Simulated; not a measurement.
GaIr under compression and expansion

```xyz
2
Lattice="3.0040 0.0000 0.0000 0.0000 3.0040 0.0000 0.0000 0.0000 3.0040" Properties=species:S:1:pos:R:3 pbc="T T T"
Ga    0.0000    0.0000    0.0000
Ir    1.5020    1.5020    1.5020
```

The conventional cell has a = 3.004 Å, b = 3.004 Å, c = 3.004 Å, α = 90.00°, β = 90.00°, γ = 90.00°. Around Ga (atom 1) lie 8 Ir at 2.60 Å. Ir (atom 2) is surrounded by 8 Ga at 2.60 Å.

The geometry is COD entry 1523837, unchecked; take it as a test cell.

No spin–orbit coupling, which matters for the heavy atoms here.

Methods: DFT, PBE, all-electron LAPW, scalar-relativistic; DFT, PBE, PAW with the program's default frozen-core files, scalar-relativistic.

For LAPW: a Γ-centred 12×12×12 k mesh, Fermi–Dirac smearing of 0.05 eV, basis error target 0.25 meV/atom, no spin polarisation. PAW takes a cutoff of 420 eV at this cell. The runs share mesh, smearing and spin set-up. Plane-wave (PAW) pressures include the program's estimate of the Pulay term.

The cell above is scaled evenly, with fractional coordinates and shape held.

```csv
V/V(cell),V (Å³/atom),"P, LAPW (GPa)","P, PAW (GPa)"
0.9405,12.748,32.65,32.64
0.9700,13.147,22.05,22.03
1.0000,13.554,12.95,12.92
1.0300,13.961,?,?
1.0600,14.367,-1.22,-1.25
```

**Question.** Fill in the row V/V(cell) = 1.0300.

**Answer.** P, LAPW (GPa) = 5.26, P, PAW (GPa) = 5.24.

**Question.** What do Birch–Murnaghan fits to the pressures give?

**Answer.** LAPW: V0 = 14.29 Å³/atom, B0 = 217 GPa, B0′ = 4.9; PAW: V0 = 14.28 Å³/atom, B0 = 217 GPa, B0′ = 4.9.

PAW's V0 lies -0.01 % from the all-electron value and its B0 0.1 %. Symmetry fixes shape and coordinates here, so this is the relaxed modulus.

Run times: 10 timed runs behind this (inputs of 2 atoms) took 2.6 to 37 s of wall time each (median 19 s), on one thread (processor not recorded). Launch command: `dft run input.yaml --threads 1 --pin off --max-ram 2048MiB --backend cpu --events-out ev --progress --plain --runs-dir out`. The program was a development build.
